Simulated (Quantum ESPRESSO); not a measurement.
# NaCoO2 (R-3m) in Quantum ESPRESSO: band structure with PBEsol

Aim: the band structure of NaCoO2 with PBEsol.

Program: Quantum ESPRESSO 7.5. These are calculated values, not measurements. Logs are shortened: lines on timing, memory, paths and dates and some standing lists are left out, and cuts for length are marked.

### Step 1. Starting point

It takes space group R-3m (No. 166, trigonal). Conventional cell: a = 2.881 Å, b = 2.881 Å, c = 15.440 Å, α = 90.00°, β = 90.00°, γ = 120.00°. Around Co (site symmetry -3m) lie 6 O at 1.93 Å. Na (site symmetry -3m) has 6 O at 2.30 Å as nearest neighbours. Around O (site symmetry 3m) lie 3 Co at 1.93 Å.

The cell is a database's computed one.

### Step 2. Band structure, PBEsol, collinear spin, ferromagnetic start

pw.in

```
&CONTROL
  calculation = 'scf'
  prefix = 'pwscf'
  outdir = './tmp'
  pseudo_dir = './pseudo'
  tprnfor = .true.
  tstress = .true.
  disk_io = 'low'
/
&SYSTEM
  ibrav = 0
  celldm(1) = 8
  nat = 4
  ntyp = 3
  ecutwfc = 56
  ecutrho = 448
  nbnd = 30
  occupations = 'smearing'
  smearing = 'fd'
  degauss = 0.00367493
  nspin = 2
  starting_magnetization(1) = 0.1176
  starting_magnetization(2) = 0
  starting_magnetization(3) = 0
/
&ELECTRONS
  conv_thr = 8d-10
  electron_maxstep = 120
  mixing_beta = 0.3
/
ATOMIC_SPECIES
Co    58.9332 co_pbesol_v1.2.uspp.F.UPF
Na    22.9898 na_pbesol_v1.5.uspp.F.UPF
O     15.9990 o_pbesol_v1.2.uspp.F.UPF
CELL_PARAMETERS alat
  0.3403124115411   0.1964794623999   1.2157210845346
 -0.3403124115411   0.1964794623999   1.2157210845346
  0.0000000000000  -0.3929589248234   1.2157210845346
ATOMIC_POSITIONS crystal
Co     0.5000000000    0.5000000000    0.5000000000
Na     0.0000000000    0.0000000000    0.0000000000
O      0.7694070600    0.7694070600    0.7694070600
O      0.2305929400    0.2305929400    0.2305929400
K_POINTS automatic
11 11 11 0 0 0
```

bands.in

```
&CONTROL
  calculation = 'bands'
  prefix = 'pwscf'
  outdir = './tmp'
  pseudo_dir = './pseudo'
  disk_io = 'low'
  verbosity = 'high'
/
&SYSTEM
  ibrav = 0
  celldm(1) = 8
  nat = 4
  ntyp = 3
  ecutwfc = 56
  ecutrho = 448
  nbnd = 30
  occupations = 'smearing'
  smearing = 'fd'
  degauss = 0.00367493
  nspin = 2
  starting_magnetization(1) = 0.1176
  starting_magnetization(2) = 0
  starting_magnetization(3) = 0
/
&ELECTRONS
  conv_thr = 1d-08
  electron_maxstep = 120
  mixing_beta = 0.3
  diago_full_acc = .true.
  startingwfc = 'random'
/
ATOMIC_SPECIES
Co    58.9332 co_pbesol_v1.2.uspp.F.UPF
Na    22.9898 na_pbesol_v1.5.uspp.F.UPF
O     15.9990 o_pbesol_v1.2.uspp.F.UPF
CELL_PARAMETERS alat
  0.3403124115411   0.1964794623999   1.2157210845346
 -0.3403124115411   0.1964794623999   1.2157210845346
  0.0000000000000  -0.3929589248234   1.2157210845346
ATOMIC_POSITIONS crystal
Co     0.5000000000    0.5000000000    0.5000000000
Na     0.0000000000    0.0000000000    0.0000000000
O      0.7694070600    0.7694070600    0.7694070600
O      0.2305929400    0.2305929400    0.2305929400
K_POINTS crystal
60
 0.0000000000  0.0000000000  0.0000000000 1
 0.0625000000  0.0000000000  0.0000000000 1
 0.1250000000  0.0000000000  0.0000000000 1
 0.1875000000  0.0000000000  0.0000000000 1
 0.2500000000  0.0000000000  0.0000000000 1
 0.3125000000  0.0000000000  0.0000000000 1
 0.3750000000  0.0000000000  0.0000000000 1
 0.4375000000  0.0000000000  0.0000000000 1
 0.5000000000  0.0000000000  0.0000000000 1
 0.5000000000  0.0368159459 -0.0368159459 1
 0.5000000000  0.0736318918 -0.0736318918 1
 0.5000000000  0.1104478377 -0.1104478377 1
 0.5000000000  0.1472637836 -0.1472637836 1
 0.5000000000  0.1840797294 -0.1840797294 1
 0.8159202706  0.5000000000  0.1840797294 1
 0.7843282435  0.5000000000  0.2156717565 1
 0.7527362164  0.5000000000  0.2472637836 1
 0.7211441894  0.5000000000  0.2788558106 1
 0.6895521623  0.5000000000  0.3104478377 1
 0.6579601353  0.5000000000  0.3420398647 1
 0.6263681082  0.5000000000  0.3736318918 1
 0.5947760812  0.5000000000  0.4052239188 1
 0.5631840541  0.5000000000  0.4368159459 1
 0.5315920271  0.5000000000  0.4684079729 1
 0.5000000000  0.5000000000  0.5000000000 1
 0.3750000000  0.3750000000  0.3750000000 1
 0.2500000000  0.2500000000  0.2500000000 1
 0.1250000000  0.1250000000  0.1250000000 1
 0.0000000000  0.0000000000  0.0000000000 1
 0.0310945332  0.0000000000 -0.0310945332 1
 0.0621890663  0.0000000000 -0.0621890663 1
 0.0932835995  0.0000000000 -0.0932835995 1
 0.1243781326  0.0000000000 -0.1243781326 1
 0.1554726658  0.0000000000 -0.1554726658 1
 0.1865671989  0.0000000000 -0.1865671989 1
 0.2176617321  0.0000000000 -0.2176617321 1
 0.2487562653  0.0000000000 -0.2487562653 1
 0.2798507984  0.0000000000 -0.2798507984 1
 0.3109453316  0.0000000000 -0.3109453316 1
 0.3420398647  0.0000000000 -0.3420398647 1
 0.6579601353  0.3420398647  0.0000000000 1
 0.6184701015  0.3815298985  0.0000000000 1
 0.5789800676  0.4210199324  0.0000000000 1
 0.5394900338  0.4605099662  0.0000000000 1
 0.5000000000  0.5000000000  0.0000000000 1
 0.6579601353  0.6579601353  0.1840797294 1
 0.6421641218  0.6421641218  0.2156717565 1
 0.6263681082  0.6263681082  0.2472637836 1
 0.6105720947  0.6105720947  0.2788558106 1
 0.5947760812  0.5947760812  0.3104478377 1
 0.5789800676  0.5789800676  0.3420398647 1
 0.5631840541  0.5631840541  0.3736318918 1
 0.5473880406  0.5473880406  0.4052239188 1
 0.5315920271  0.5315920271  0.4368159459 1
 0.5157960135  0.5157960135  0.4684079729 1
 0.5000000000  0.5000000000  0.5000000000 1
 0.5000000000  0.0000000000  0.0000000000 1
 0.6053067569  0.1140132882  0.1140132882 1
 0.7106135137  0.2280265765  0.2280265765 1
 0.8159202706  0.3420398647  0.3420398647 1
```

Potentials or basis: GBRV 1.5 PBEsol.

On the command line:

```sh
> OMP_NUM_THREADS=1 mpirun -n 2 pw.x -nk 2 -in pw.in > pw.out
> OMP_NUM_THREADS=1 mpirun -n 2 pw.x -nk 2 -in bands.in > bands.out
```

pw.out:

```text
This program is part of the open-source Quantum ESPRESSO suite
     for quantum simulation of materials; please cite
[... 13 lines left out ...]
     --------------------
     sticks:   dense  smooth     PW     G-vecs:    dense   smooth      PW
     Sum        1917     947    321                40043    14129    2745

     Using Slab Decomposition

     bravais-lattice index     =            0
     lattice parameter (alat)  =       8.0000  a.u.
     unit-cell volume          =     249.7182 (a.u.)^3
     number of atoms/cell      =            4
     number of atomic types    =            3
     number of electrons       =        38.00
     number of Kohn-Sham states=           30
     kinetic-energy cutoff     =      56.0000  Ry
     charge density cutoff     =     448.0000  Ry
     scf convergence threshold =      8.0E-10
     mixing beta               =       0.3000
     number of iterations used =            8  plain     mixing
     Exchange-correlation= SLA  PW   PSX  PSC
                           (   1   4  10   8   0   0   0)

     celldm(1)=   8.000000  celldm(2)=   0.000000  celldm(3)=   0.000000
     celldm(4)=   0.000000  celldm(5)=   0.000000  celldm(6)=   0.000000

     crystal axes: (cart. coord. in units of alat)
               a(1) = (   0.340312   0.196479   1.215721 )
               a(2) = (  -0.340312   0.196479   1.215721 )
               a(3) = (   0.000000  -0.392959   1.215721 )

     reciprocal axes: (cart. coord. in units 2 pi/alat)
               b(1) = (  1.469238  0.848265  0.274186 )
               b(2) = ( -1.469238  0.848265  0.274186 )
               b(3) = (  0.000000 -1.696530  0.274186 )

     PseudoPot. # 1 for Co read from file:
     co_pbesol_v1.2.uspp.F.UPF
     Pseudo is Ultrasoft + core correction, Zval = 17.0
     Generated by new atomic code, or converted to UPF format
     Using radial grid of  863 points,  6 beta functions with:
                l(1) =   0
                l(2) =   0
                l(3) =   1
                l(4) =   1
                l(5) =   2
                l(6) =   2
     Q(r) pseudized with  8 coefficients,  rinner =    1.200   1.200   1.200
                                                       1.200   1.200

     PseudoPot. # 2 for Na read from file:
     na_pbesol_v1.5.uspp.F.UPF
     Pseudo is Ultrasoft, Zval =  9.0
     Generated by new atomic code, or converted to UPF format
     Using radial grid of  819 points,  5 beta functions with:
                l(1) =   0
                l(2) =   0
                l(3) =   1
                l(4) =   1
                l(5) =   2
     Q(r) pseudized with  8 coefficients,  rinner =    1.250   1.250   1.250
                                                       1.250   1.250

     PseudoPot. # 3 for O  read from file:
     o_pbesol_v1.2.uspp.F.UPF
     Pseudo is Ultrasoft + core correction, Zval =  6.0
     Generated by new atomic code, or converted to UPF format
     Using radial grid of  737 points,  5 beta functions with:
                l(1) =   0
                l(2) =   0
                l(3) =   1
                l(4) =   1
                l(5) =   2
     Q(r) pseudized with  8 coefficients,  rinner =    0.900   0.900   0.900
                                                       0.900   0.900

     atomic species   valence    mass     pseudopotential
     Co               17.00    58.93320     Co( 1.00)
     Na                9.00    22.98980     Na( 1.00)
     O                 6.00    15.99900     O ( 1.00)

     Starting magnetic structure
     atomic species   magnetization
     Co              0.118
     Na              0.000
     O               0.000

     12 Sym. Ops., with inversion, found

   Cartesian axes

     site n.     atom                  positions (alat units)
         1        Co     tau(   1) = (   0.0000000  -0.0000000   1.8235816  )
         2        Na     tau(   2) = (   0.0000000   0.0000000   0.0000000  )
         3        O      tau(   3) = (  -0.0000000  -0.0000000   2.8061532  )
         4        O      tau(   4) = (   0.0000000  -0.0000000   0.8410101  )

     number of k points=   146  Fermi-Dirac smearing, width (Ry)=  0.0037

     Number of k-points >= 100: set verbosity='high' to print them.

     Dense  grid:    40043 G-vectors     FFT dimensions: (  72,  72,  72)

     Smooth grid:    14129 G-vectors     FFT dimensions: (  50,  50,  50)

     Check: negative core charge=   -0.000016
     Generating pointlists ...
     new r_m :   0.1885 (alat units)  1.5078 (a.u.) for type    1
     new r_m :   0.2240 (alat units)  1.7918 (a.u.) for type    2
     new r_m :   0.1885 (alat units)  1.5078 (a.u.) for type    3

     Initial potential from superposition of free atoms

     starting charge      36.9936, renormalised to      38.0000
     Starting wfcs are   26 randomized atomic wfcs +    4 random wfcs

     Self-consistent Calculation

     iteration #  1     ecut=    56.00 Ry     beta= 0.30
     Davidson diagonalization with overlap
     ethr =  1.00E-02,  avg # of iterations =  5.3

     total energy              =    -456.95375902 Ry
     estimated scf accuracy    <       3.66781617 Ry

     total magnetization       =     1.89 Bohr mag/cell
     absolute magnetization    =     1.90 Bohr mag/cell

     iteration #  2     ecut=    56.00 Ry     beta= 0.30
     Davidson diagonalization with overlap
     ethr =  9.65E-03,  avg # of iterations =  2.0

     total energy              =    -457.38176520 Ry
     estimated scf accuracy    <       4.46498436 Ry

     total magnetization       =     0.03 Bohr mag/cell
     absolute magnetization    =     0.63 Bohr mag/cell

     iteration #  3     ecut=    56.00 Ry     beta= 0.30
     Davidson diagonalization with overlap
     ethr =  9.65E-03,  avg # of iterations =  1.0

     total energy              =    -457.95611902 Ry
     estimated scf accuracy    <       0.27525315 Ry

     total magnetization       =     0.40 Bohr mag/cell
     absolute magnetization    =     0.67 Bohr mag/cell

     iteration #  4     ecut=    56.00 Ry     beta= 0.30
     Davidson diagonalization with overlap
     ethr =  7.24E-04,  avg # of iterations =  1.9

     total energy              =    -457.99514361 Ry
     estimated scf accuracy    <       0.06648543 Ry

     total magnetization       =     0.03 Bohr mag/cell
     absolute magnetization    =     0.46 Bohr mag/cell

     iteration #  5     ecut=    56.00 Ry     beta= 0.30
     Davidson diagonalization with overlap
     ethr =  1.75E-04,  avg # of iterations =  2.2

     total energy              =    -458.00255939 Ry
     estimated scf accuracy    <       0.05662238 Ry

     total magnetization       =     0.00 Bohr mag/cell
     absolute magnetization    =     0.22 Bohr mag/cell

     iteration #  6     ecut=    56.00 Ry     beta= 0.30
     Davidson diagonalization with overlap
     ethr =  1.49E-04,  avg # of iterations =  1.1

     total energy              =    -458.00300107 Ry
     estimated scf accuracy    <       0.01039740 Ry

     total magnetization       =     0.00 Bohr mag/cell
     absolute magnetization    =     0.12 Bohr mag/cell

     iteration #  7     ecut=    56.00 Ry     beta= 0.30
     Davidson diagonalization with overlap
     ethr =  2.74E-05,  avg # of iterations =  2.2

     total energy              =    -458.00411298 Ry
     estimated scf accuracy    <       0.00048558 Ry

     total magnetization       =     0.00 Bohr mag/cell
     absolute magnetization    =     0.08 Bohr mag/cell

     iteration #  8     ecut=    56.00 Ry     beta= 0.30
     Davidson diagonalization with overlap
     ethr =  1.28E-06,  avg # of iterations =  4.0

     total energy              =    -458.00430863 Ry
     estimated scf accuracy    <       0.00013264 Ry

     total magnetization       =    -0.00 Bohr mag/cell
     absolute magnetization    =     0.03 Bohr mag/cell

     iteration #  9     ecut=    56.00 Ry     beta= 0.30
     Davidson diagonalization with overlap
     ethr =  3.49E-07,  avg # of iterations =  1.0

     total energy              =    -458.00431921 Ry
     estimated scf accuracy    <       0.00001283 Ry

     total magnetization       =     0.00 Bohr mag/cell
     absolute magnetization    =     0.01 Bohr mag/cell

     iteration # 10     ecut=    56.00 Ry     beta= 0.30
     Davidson diagonalization with overlap
     ethr =  3.38E-08,  avg # of iterations =  2.0

     total energy              =    -458.00432488 Ry
     estimated scf accuracy    <       0.00000177 Ry

     total magnetization       =    -0.00 Bohr mag/cell
     absolute magnetization    =     0.00 Bohr mag/cell

     iteration # 11     ecut=    56.00 Ry     beta= 0.30
     Davidson diagonalization with overlap
     ethr =  4.66E-09,  avg # of iterations =  1.5

     total energy              =    -458.00432557 Ry
     estimated scf accuracy    <       0.00000119 Ry

     total magnetization       =    -0.00 Bohr mag/cell
     absolute magnetization    =     0.00 Bohr mag/cell

     iteration # 12     ecut=    56.00 Ry     beta= 0.30
     Davidson diagonalization with overlap
     ethr =  3.12E-09,  avg # of iterations =  1.5

     total energy              =    -458.00432581 Ry
     estimated scf accuracy    <       0.00000003 Ry

     total magnetization       =     0.00 Bohr mag/cell
     absolute magnetization    =     0.00 Bohr mag/cell

     iteration # 13     ecut=    56.00 Ry     beta= 0.30
     Davidson diagonalization with overlap
     ethr =  6.86E-11,  avg # of iterations =  2.0

     total energy              =    -458.00432586 Ry
     estimated scf accuracy    <          4.2E-09 Ry

     total magnetization       =     0.00 Bohr mag/cell
     absolute magnetization    =     0.00 Bohr mag/cell

     iteration # 14     ecut=    56.00 Ry     beta= 0.30
     Davidson diagonalization with overlap
     ethr =  1.10E-11,  avg # of iterations =  1.6

     Magnetic moment per site  (integrated on atomic sphere of radius R)
     atom   1 (R=0.188)  charge= 14.1853  magn=  0.0000
     atom   2 (R=0.224)  charge=  7.9853  magn=  0.0000
     atom   3 (R=0.188)  charge=  5.3173  magn= -0.0000
     atom   4 (R=0.188)  charge=  5.3173  magn= -0.0000

     End of self-consistent calculation

     Number of k-points >= 100: set verbosity='high' to print the bands.

     the Fermi energy is    11.2985 ev

!    total energy              =    -458.00432589 Ry
     estimated scf accuracy    <          2.5E-10 Ry
     smearing contrib. (-TS)   =      -0.00000037 Ry
     internal energy E=F+TS    =    -458.00432552 Ry

     The total energy is F=E-TS. E is the sum of the following terms:
     one-electron contribution =    -292.09058114 Ry
     hartree contribution      =     165.96648205 Ry
     xc contribution           =     -60.95513052 Ry
     ewald contribution        =    -270.92509592 Ry

     total magnetization       =    -0.00 Bohr mag/cell
     absolute magnetization    =     0.00 Bohr mag/cell

     convergence has been achieved in  14 iterations

     Forces acting on atoms (cartesian axes, Ry/au):

     atom    1 type  1   force =    -0.00000000    0.00000000   -0.00000000
     atom    2 type  2   force =     0.00000000   -0.00000000   -0.00000000
     atom    3 type  3   force =     0.00000000   -0.00000000    0.01780016
     atom    4 type  3   force =    -0.00000000    0.00000000   -0.01780016

     Total force =     0.025173     Total SCF correction =     0.000005

     Computing stress (Cartesian axis) and pressure

          total   stress  (Ry/bohr**3)                   (kbar)     P=       -7.02
  -0.00002076  -0.00000000   0.00000000           -3.05       -0.00        0.00
  -0.00000000  -0.00002076  -0.00000000           -0.00       -3.05       -0.00
   0.00000000  -0.00000000  -0.00010157            0.00       -0.00      -14.94

=------------------------------------------------------------------------------=
   JOB DONE.
=------------------------------------------------------------------------------=
```

It took 7.9 min on 2 MPI ranks of Arm Neoverse V2, shared host; peak memory 0.62 GiB.

Results:

| Property | Result |
| --- | --- |
| Free energy | -6231.4663 eV |
| Pressure | -0.7 GPa |
| Largest force | 0.458 eV/Å |
| Band gap on the k mesh | 0.96 eV, indirect (least direct gap 1.04 eV) |
| Band gap along the path | 1.08 eV, indirect (least direct gap 1.13 eV) |
| Net moment | 0.00 μB per cell |
| Absolute moment | 0.00 μB per cell |
| Valence electrons inside the program's atomic spheres | Co 14.19; Na 7.99; O 5.32 |

Forces on the atoms (eV/Å):
```
Co   0.000  0.000  0.000
Na   0.000  0.000  0.000
O    0.000  0.000  0.458
O    0.000  0.000 -0.458
```

Levels at the corners of the path, in eV from the valence-band top:
Spin up:
| point | band 17 | band 18 | band 19 | band 20 | band 21 | band 22 |
| --- | --- | --- | --- | --- | --- | --- |
| Γ | -1.20 | -1.20 | -0.23 | 2.04 | 2.04 | 3.88 |
| L | -1.08 | -0.64 | -0.35 | 1.54 | 1.97 | 8.73 |
| B1 | -0.96 | -0.33 | -0.27 | 1.48 | 1.53 | 8.78 |
| B | -0.96 | -0.33 | -0.27 | 1.48 | 1.53 | 8.78 |
| Z | -1.20 | -1.20 | -0.10 | 2.09 | 2.09 | 5.65 |
| Γ | -1.20 | -1.20 | -0.23 | 2.04 | 2.04 | 3.88 |
| X | -0.96 | -0.31 | -0.28 | 1.47 | 1.52 | 8.89 |
| Q | -0.96 | -0.31 | -0.28 | 1.47 | 1.52 | 8.89 |
| F | -1.21 | -0.64 | -0.36 | 1.68 | 1.97 | 7.27 |
| P1 | -1.17 | -0.64 | -0.35 | 1.61 | 1.97 | 7.49 |
| Z | -1.20 | -1.20 | -0.10 | 2.09 | 2.09 | 5.65 |
| L | -1.08 | -0.64 | -0.35 | 1.54 | 1.97 | 8.73 |
| P | -1.17 | -0.64 | -0.35 | 1.61 | 1.97 | 7.49 |
Spin down:
| point | band 17 | band 18 | band 19 | band 20 | band 21 | band 22 |
| --- | --- | --- | --- | --- | --- | --- |
| Γ | -1.20 | -1.20 | -0.23 | 2.04 | 2.04 | 3.88 |
| L | -1.08 | -0.64 | -0.35 | 1.54 | 1.97 | 8.73 |
| B1 | -0.96 | -0.33 | -0.27 | 1.48 | 1.53 | 8.78 |
| B | -0.96 | -0.33 | -0.27 | 1.48 | 1.53 | 8.78 |
| Z | -1.20 | -1.20 | -0.10 | 2.09 | 2.09 | 5.65 |
| Γ | -1.20 | -1.20 | -0.23 | 2.04 | 2.04 | 3.88 |
| X | -0.96 | -0.31 | -0.28 | 1.47 | 1.52 | 8.89 |
| Q | -0.96 | -0.31 | -0.28 | 1.47 | 1.52 | 8.89 |
| F | -1.21 | -0.64 | -0.36 | 1.68 | 1.97 | 7.27 |
| P1 | -1.17 | -0.64 | -0.35 | 1.61 | 1.97 | 7.49 |
| Z | -1.20 | -1.20 | -0.10 | 2.09 | 2.09 | 5.65 |
| L | -1.08 | -0.64 | -0.35 | 1.54 | 1.97 | 8.73 |
| P | -1.17 | -0.64 | -0.35 | 1.61 | 1.97 | 7.49 |

Caveat: the starting moments collapsed, and a magnetic state may lie lower.
